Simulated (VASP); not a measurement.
Runs of VASP 6.6.1 on Te2Pd (Merenskyite). It takes space group P-3m1 (No. 164, trigonal). The conventional cell has a = 4.037 Å, b = 4.037 Å, c = 5.126 Å, α = 90.00°, β = 90.00°, γ = 120.00°. Around Te (site symmetry 3m) lie 3 Pd at 2.66 Å. Around Pd (site symmetry -3m) lie 6 Te at 2.66 Å. 

```tsv
task	level	potentials or basis	U	cell	cutoff (eV)	smearing	atoms held fixed (from 0)	LDAUTYPE	hund's J	other keys	gap on the mesh (eV)	pressure (GPa)	largest force (eV/Å)
density of states	PBEsol+D3(BJ)	VASP PAW PBE potentials, release 54 (Te, Pd)	-	volume scaled by 0.8	520	fermi-dirac 0.1 eV	-	-	-	-	none	(b)	3.88
optical spectrum	TPSS	VASP PAW PBE potentials, release 54 (Te, Pd)	-	as given	800	methfessel-paxton 2 0.1 eV	-	-	-	ISMEAR = 2; SIGMA = 0.1; ENCUT = 800; ADDGRID = yes	none	5.5	0.87
single point	PBE	VASP PAW PBE potentials, release 64 (Te, Pd)	-	as given	500	gaussian 0.05 eV	-	-	-	-	none	6.8	(c)
relaxation of the atoms	RPBE+D3	VASP PAW PBE potentials, release 64 (Te, Pd)	-	atoms relaxed from: atoms moved at random, drawn with an rms of 0.02 Å	500	gaussian 0.1 eV	[0]	-	-	-	none	0.4	-
single point	SCAN+U	VASP PAW PBE potentials, release 64 (Te_GW, Pd_sv_GW)	Pd d U = 3 eV, J = 1.0 eV	as given	600	tetrahedron	-	2	1	-	none	(a)	0.61
```

Alike in all rows: no spin polarisation; k mesh 8 × 8 × 5.

Estimate the missing entries.

(a) 2.5; (b) 36.6; (c) 0.94.

Caveats: the PAW data sets were made with another functional, which shifts forces and pressure a little (some runs); the cell's inner coordinates are idealised or old, which leaves forces on the atoms (some runs); pairwise dispersion overbinds metals, which lowers pressure and volume (some runs); spectra need much finer meshes, so this one isn't converged (some runs); independent-particle spectra lack excitons (some runs); the intraband (Drude) part of a metal's response may be missing (some runs); U without spin polarisation on a metal has little footing (some runs).

A k mesh can miss the band edges, and the runs leave out spin-orbit coupling on Pd, Te.

A gap of «none» marks a metal or a gap under the smearing width.

The runs don't all hold the same shells in valence.

Cost: 5 timed runs behind this (inputs of 3 atoms) took 16 s to 7.8 min of wall time each (median 2.7 min), on one MPI rank of Intel Xeon 6975P-C (Granite Rapids). Of these: PBE single point, 19 s; SCAN+U single point, 2.7 min; RPBE+D3 relaxation, 5 min. Launch command of the longest: `mpirun -np 1 vasp_std > vasp.out`. This isn't a like-for-like benchmark. The hosts were shared with other jobs, which can slow a run.
